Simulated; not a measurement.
Trial inputs on SrHg

All trials start from this input:

```yaml
crystal:
  lattice:
    - [3.96299693, 0.0, 0.0]
    - [0.0, 3.96299693, 0.0]
    - [0.0, 0.0, 3.96299693]
  atoms:
    - { symbol: Sr, position: [0.5, 0.5, 0.5] }
    - { symbol: Hg, position: [0.0, 0.0, 0.0] }
basis:
  ecutwfc: 420
kpoints:
  mp_grid: { grid: [4, 4, 4] }
hamiltonian:
  xc: pbe
scf:
  occupations: { method: gaussian, width: 0.1 }
output:
  forces: true
  stress: true
  eigenvalues: true
```

Command:

```bash
dft run input.yaml --threads 1 --pin off --max-ram 1331MiB --backend cpu --events-out ev --progress --plain --runs-dir out
```

The run converges in 6 SCF iterations on 10 irreducible k-points: pressure 1.59 GPa, no gap.

Settings here are deliberately varied, not converged. Each trial's input is given as a difference from the reference's; energies are extrapolated to zero smearing where there is one, and pressure is positive in compression.

**Question.** Trial 1 (origin moved):

```diff
 crystal:
   atoms:
-    - { symbol: Sr, position: [0.5, 0.5, 0.5] }
-    - { symbol: Hg, position: [0.0, 0.0, 0.0] }
+    - { symbol: Sr, position: [1.388, 1.265, 0.962] }
+    - { symbol: Hg, position: [0.888, 0.765, 0.462] }
 hamiltonian:
-  xc: pbe
+  xc: pbesol
+  hubbard: { sites: [{ species: Hg, l: d, u_eff: 2.8 }] }
 scf:
-  occupations: { method: gaussian, width: 0.1 }
+  occupations: { method: gaussian, width: "0.01 Ry" }
```

What does the program give?

**Answer.** The run converges in 7 SCF iterations on 10 irreducible k-points: pressure -0.46 GPa, no gap. It warns that the count of filled bands differs between k-points. Under a U the state reached may not be the lowest.

**Question.** Trial 2 (one atom moved):

```diff
 crystal:
   atoms:
-    - { symbol: Hg, position: [0.0, 0.0, 0.0] }
+    - { symbol: Hg, position: [0.0126167143, 0.0, 0.0] }
 scf:
-  occupations: { method: gaussian, width: 0.1 }
+  occupations: { method: tetrahedron_uncorrected }
+  mixing: { algorithm: anderson, q_tf: 0.33 }
+  initial_density: { chi_scale: 0, normalization: atom }
+  max_iter: 51
```

What happens?

**Answer.** The run converges in 8 SCF iterations on 18 irreducible k-points: energy 104 meV per atom above the reference, pressure 1.87 GPa, largest force 0.075 eV/Å, no gap. It warns that the printed bands weren't solved further after the SCF.

**Question.** Trial 3:

```diff
 basis:
+  ecutrho_ratio: 10
 hamiltonian:
-  xc: pbe
+  xc: revpbe
+magnetization:
+  spin_polarized: true
```

What happens?

**Answer.** The run converges in 11 SCF iterations on 10 irreducible k-points: pressure 2.84 GPa, no gap, cell moment 0.00 μB. It warns that no starting moments were given; that the state wasn't tested for a lower one.

**Question.** Trial 4 (origin moved):

```diff
 crystal:
   atoms:
-    - { symbol: Sr, position: [0.5, 0.5, 0.5] }
-    - { symbol: Hg, position: [0.0, 0.0, 0.0] }
+    - { symbol: Sr, position: [0.682, 1.317, 1.273] }
+    - { symbol: Hg, position: [0.182, 0.817, 0.773] }
 basis:
-  ecutwfc: 420
+  ecutwfc: 270
 scf:
-  occupations: { method: gaussian, width: 0.1 }
+  occupations: { method: cold, width: "0.005 Ry" }
+  n_extra_bands: 2
+  convergence: { dr2_threshold: "1e-6 eV" }
```

How does this run end?

**Answer.** The run converges in 5 SCF iterations on 10 irreducible k-points: energy 291 meV per atom above the reference, pressure 1.65 GPa, no gap. It warns that the cutoff lies under the recommended one, 420 eV for these potentials; that the SCF threshold is loose for the forces; that the SCF threshold is loose for the stress.

**Question.** Trial 5:

```diff
 basis:
-  ecutwfc: 420
+  ecutwfc: -300
+  xc_grid: 1
 hamiltonian:
-  xc: pbe
+  xc: pbesol
+  dispersion: d3bj
 scf:
-  occupations: { method: gaussian, width: 0.1 }
+  occupations: { method: tetrahedron }
+  eigensolver: { mixed_precision: false }
+  max_iter: 84
```

What happens?

**Answer.** The program refuses the input:

```text
Error: invalid value for `basis.ecutwfc`: must be finite and > 0; got -300 eV
```

Next try, with these keys changed back:

```diff
 basis:
-  ecutwfc: -300
+  ecutwfc: 420
```

The run converges in 6 SCF iterations on 10 irreducible k-points: pressure -2.63 GPa, no gap. It warns that the printed bands weren't solved further after the SCF; that forces and stress under tetrahedra may miss the energy's slope.

**Question.** Trial 6 (origin moved):

```diff
 crystal:
   atoms:
-    - { symbol: Sr, position: [0.5, 0.5, 0.5] }
-    - { symbol: Hg, position: [0.0, 0.0, 0.0] }
+    - { symbol: Sr, position: [0.822, 0.868, 1.283] }
+    - { symbol: Hg, position: [0.322, 0.368, 0.783] }
 kpoints:
-  mp_grid: { grid: [4, 4, 4] }
+  mp_grid: { grid: [1, 1, 1] }
+  band_path: { path: [[0, 0, 0], [0.5, 0, 0], [0.5, 0.5, 0.5]], npoints: 8 }
 hamiltonian:
+  dispersion: d4
 scf:
+  mixing: { preconditioner: none }
+  initial_density: { chi_scale: 0, normalization: atom }
+  eigensolver: { mixed_precision: false }
+  convergence: { dr2_threshold: "1e-6 eV" }
+  max_iter: 73
```

What does the program give?

**Answer.** The run converges in 7 SCF iterations on 1 irreducible k-point: pressure -6.22 GPa, no gap. It warns that the SCF threshold is loose for the forces; that the SCF threshold is loose for the stress.

Wall times with 2 atoms in the input, where recorded: PBE single point (3 runs), 1.6 to 4.1 s each; PBEsol+D3(BJ) single point, 1.9 s; PBE+D4 single point, 2 s; PBEsol+U single point, 3.6 s; revPBE single point, 4.2 s. They ran on one thread (processor not recorded). This isn't a like-for-like benchmark. The program was a development build.
